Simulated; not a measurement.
# YOF: tests of the settings

An exercise on one series of results from a longer session: the logs are not shown, and one member is left open.

Computed with an electronic-structure code (DFT PBE, scalar-relativistic, plane waves, PAW for the base; runs at other levels say so in their headings and inputs, unless a step's input says otherwise).

**The structure to begin with**

It takes space group R-3m (No. 166, trigonal). Conventional cell: a = 3.797 Å, b = 3.797 Å, c = 18.890 Å, α = 90.00°, β = 90.00°, γ = 120.00°. Y (site symmetry 3m) has 4 O at 2.24 to 2.35 Å and 4 F at 2.41 to 2.47 Å as nearest neighbours. O (site symmetry 3m) has 4 Y at 2.24 to 2.35 Å as nearest neighbours. Around F (site symmetry 3m) lie 4 Y at 2.41 to 2.47 Å.

Coordinates:

```cif
data_structure
_symmetry_space_group_name_H-M 'P 1'
_symmetry_Int_Tables_number 1
_cell_length_a 6.6674
_cell_length_b 6.6674
_cell_length_c 6.6674
_cell_angle_alpha 33.087
_cell_angle_beta 33.087
_cell_angle_gamma 33.087
_cell_volume 78.62
loop_
_atom_site_label
_atom_site_type_symbol
_atom_site_fract_x
_atom_site_fract_y
_atom_site_fract_z
_atom_site_occupancy
Y1 Y 0.24120 0.24120 0.24120 1
Y2 Y 0.75880 0.75880 0.75880 1
O1 O 0.11700 0.11700 0.11700 1
O2 O 0.88300 0.88300 0.88300 1
F1 F 0.37200 0.37200 0.37200 1
F2 F 0.62800 0.62800 0.62800 1
```

The structure comes from the Crystallography Open Database; it is used as listed.

The first run:

Input file input.yaml:

```yaml
crystal:
  lattice:
    - [1.8985003338, 1.0960996788, 6.29667]
    - [-1.8985003338, 1.0960996788, 6.29667]
    - [0.0, -2.1921993576, 6.29667]
  atoms:
    - { symbol: "Y", position: [0.2412, 0.2412, 0.2412] }
    - { symbol: "Y", position: [0.7588, 0.7588, 0.7588] }
    - { symbol: O, position: [0.117, 0.117, 0.117] }
    - { symbol: O, position: [0.883, 0.883, 0.883] }
    - { symbol: F, position: [0.372, 0.372, 0.372] }
    - { symbol: F, position: [0.628, 0.628, 0.628] }
basis:
  ecutwfc: 420
kpoints:
  mp_grid: { grid: [6, 6, 6] }
hamiltonian:
  xc: pbe
scf:
  occupations: { method: gaussian, width: 0.1 }
output:
  forces: true
  stress: true
  eigenvalues: true
```

Command:

```
$ dft run input.yaml --threads 1 --pin off --max-ram 2560MiB --backend cpu --events-out ev --progress --plain --runs-dir out
```

Among the steps run: A first look at the start; The base run, for reference; Functional set to LDA; Functional: PBEsol; Functional: r2SCAN.

One of the session's tables, all rows but one given; the rest of the session is left out.

```
functional  gap on the mesh (eV)  largest force (eV/Å)
       PBE                  4.91                 1.000
       LDA                  4.76                 1.004
    PBEsol                  4.81                 0.999
    r2SCAN                     ?                     ?
```

Q: Estimate the row for r2SCAN from the others.

As computed: gap on the mesh (eV): 5.37; largest force (eV/Å): 1.034. In the column «gap on the mesh (eV)» it is the highest.

The gap on the mesh runs from 4.76 eV (LDA) to 5.37 eV (r2SCAN).

Limits of these values: The listed cell is far from this method's equilibrium (3.3 GPa, forces up to 1.00 eV/Å), so its values are not those of the relaxed crystal.

Wall times with 6 atoms in the input, where recorded: PBEsol single point, 4.2 s; LDA single point, 5.8 s; r2SCAN single point, 11 s; PBE single point (4 runs), 4 to 25 s each; PBE single point with spin-orbit coupling, 46 s. They ran on one thread of Arm Neoverse V2. The times give a sense of scale, and aren't a controlled comparison. The hosts were shared, and the program was a development build.
